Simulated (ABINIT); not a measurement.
CaF2 (Fluorite):

```
Ca F
1.0
     0.00000    2.73100    2.73100
     2.73100    0.00000    2.73100
     2.73100    2.73100    0.00000
Ca F
1 2
Direct
  0.00000 0.00000 0.00000
  0.75000 0.75000 0.75000
  0.25000 0.25000 0.25000
```

Program: ABINIT 10.8.3 (patched build). Alike in all runs: no spin polarisation; cell as given; cutoff (eV) 626; smearing fermi-dirac 0.05 eV. Hardware: 1 thread of Arm Neoverse V1, with other jobs on the host.

Task: Order these runs on this cell by their wall time, lowest first.
A. task single point; level LDA; potentials or basis JTH PAW LDA v2.0; k mesh 10 × 10 × 10
B. task single point; level LDA; potentials or basis JTH PAW LDA v2.0; k mesh 6 × 6 × 6
C. task band structure; level PW91; potentials or basis JTH PAW PBE v2.0; k mesh 8 × 8 × 8

Result: B (11 s), A (35 s), C (95 s).

Runs at the PBE level aren't shown here.
